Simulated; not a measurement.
## Si on a Ti site in TiO2, calculated

Computed with a plane-wave PAW code (scalar-relativistic, PAW set soft_2): PBEsol, no spin polarisation, 420 eV cutoff, k-mesh 2×2×2 shifted by half a step.

The relaxed host crystal (Kohn–Sham gap 2.11 eV):

```
CELL_PARAMETERS angstrom
-1.88440 1.88440 4.77915
1.88440 -1.88440 4.77915
1.88440 1.88440 -4.77915
ATOMIC_POSITIONS crystal
Ti 0.00000 0.00000 0.00000
Ti 0.75000 0.25000 0.50000
O 0.95743 0.45743 0.50000
O 0.20743 0.20743 0.00000
O 0.54257 0.04257 0.50000
O 0.79257 0.79257 0.00000
```

Supercell of 30 atoms, rows of the matrix [[0,-2,-1],[-1,0,-2],[2,1,2]] times the cell vectors; Si on a Ti site at (0.000, 0.000, 0.000) in fractions of the cell above. Atoms are relaxed at the host's cell.

Distances from the Si atom (Å), by shell of the perfect crystal:

```
shell      perfect crystal    relaxed, charge 0
  6 O  1.95 (1.93 to 1.98)  1.81 (1.79 to 1.82)
```

```json
{"charge": "0", "gap of the cell on the mesh (eV)": "2.32", "carriers": "none in the bands"}
```

On this mesh the host's own supercell has a gap of 2.33 eV.

Formation energy of the neutral defect: 1.59 eV, taking atoms from and to the elements' standard states (no corrections for gases), so it belongs to those chemical potentials alone.

Relaxed cell at charge 0:

```
TiO2 Si_Ti charge 0
1.0
    -5.6532    1.8844   -4.7792
    -1.8844   -5.6532    4.7792
     1.8844    5.6532    4.7792
Si Ti O
1 9 20
Direct
  0.4000 0.6000 0.8000
  0.9826 0.9886 0.9973
  0.8174 0.2148 0.6061
  0.5913 0.4027 0.1852
  0.2087 0.7939 0.4114
  0.6953 0.5448 0.6458
  0.3010 0.9506 0.8552
  0.1047 0.1505 0.4494
  0.9000 0.3500 0.0500
  0.4990 0.7542 0.2495
  0.6858 0.7608 0.8649
  0.2984 0.1503 0.0547
  0.1142 0.3791 0.6750
  0.9000 0.5559 0.2559
  0.5016 0.9562 0.4519
  0.5946 0.6062 0.3950
  0.2054 0.0004 0.6116
  0.0061 0.2128 0.2132
  0.7939 0.4071 0.8067
  0.4000 0.7873 0.9873
  0.6956 0.3453 0.4438
  0.3041 0.7250 0.6392
  0.1044 0.9481 0.2497
  0.9000 0.1441 0.8441
  0.4959 0.5351 0.0209
  0.4000 0.4127 0.6127
  0.9888 0.7884 0.7938
  0.8112 0.0050 0.3996
  0.5996 0.1868 0.9929
  0.2004 0.5933 0.1872
```

Caveats: semilocal functionals make gaps too small, which shifts levels too; small supercell, so energies and levels can be off by tenths of an eV; the atoms kept the symmetry of the start, so a distorted state could lie lower.

Timing: 4 of the runs behind this (inputs of 6 to 30 atoms) needed 2.5 to 28 s of wall time each, on 8 threads of Arm Neoverse V2. Among them: PBEsol single point (30 atoms), 2.5 s; PBEsol cell relaxation (6 atoms), 8.8 s; PBEsol relaxation (30 atoms), 28 s. Launch command: `dft run input.yaml --threads 8 --pin off --max-ram 16384MiB --backend cpu --events-out ev --progress --plain --runs-dir out`. The times give a sense of scale, and aren't a controlled comparison. The machines were shared, so the times are rough. The program was a development build.
